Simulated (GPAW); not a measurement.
# HfPbO3: band structure with PBEsol+U

The system is HfPbO3.

```
Pb Hf O
1.0
     4.15548    0.00000    0.00000
     0.00000    4.15548    0.00000
     0.00000    0.00000    4.15548
Pb Hf O
1 1 3
Cartesian
  0.0000 0.0000 0.0000
  2.0777 2.0777 2.0777
  2.0777 2.0777 0.0000
  2.0777 0.0000 2.0777
  0.0000 2.0777 2.0777
```

The cell comes from a database or a generator and needn't be the stable form of this composition.

```json
{"Program": "GPAW 26.7.0", "Task": "band structure", "Functional": "PBEsol", "Potentials or basis": "PAW data sets generated in the run's folder for this functional", "Cutoff": "800 eV", "Basis": "pw", "k mesh": "7 × 7 × 7", "Occupations": "fermi-dirac, width 0.05 eV", "Spin": "no spin polarisation", "Hubbard terms": "Hf d U = 6 eV", "Maxiter": "150", "Band path": "GXMGRX,MR", "Band points": "100"}
```

| Property | Result |
| --- | --- |
| Pressure | 3.8 GPa |
| Band gap along the path | 2.24 eV, indirect (least direct gap 2.30 eV) |

Levels at the corners of the path, in eV from the valence-band top:
| point | band 20 | band 21 | band 22 | band 23 | band 24 | band 25 |
| --- | --- | --- | --- | --- | --- | --- |
| Γ | -0.62 | -0.62 | -0.62 | 5.90 | 5.90 | 5.90 |
| X | -0.60 | -0.60 | -0.06 | 2.24 | 5.23 | 5.23 |
| M | -1.35 | -1.28 | 0.00 | 4.20 | 4.36 | 4.36 |
| Γ | -0.62 | -0.62 | -0.62 | 5.90 | 5.90 | 5.90 |
| R | -0.02 | -0.02 | -0.02 | 5.71 | 5.71 | 5.71 |
| X | -0.60 | -0.60 | -0.06 | 2.24 | 5.23 | 5.23 |
| M | -1.35 | -1.28 | 0.00 | 4.20 | 4.36 | 4.36 |
| R | -0.02 | -0.02 | -0.02 | 5.71 | 5.71 | 5.71 |

It took 3.6 min on 1 thread of Arm Neoverse V2, with other jobs on the host, peak memory 0.72 GiB.

Caveat: spin-orbit coupling is left out, which moves the levels of the heavy elements.
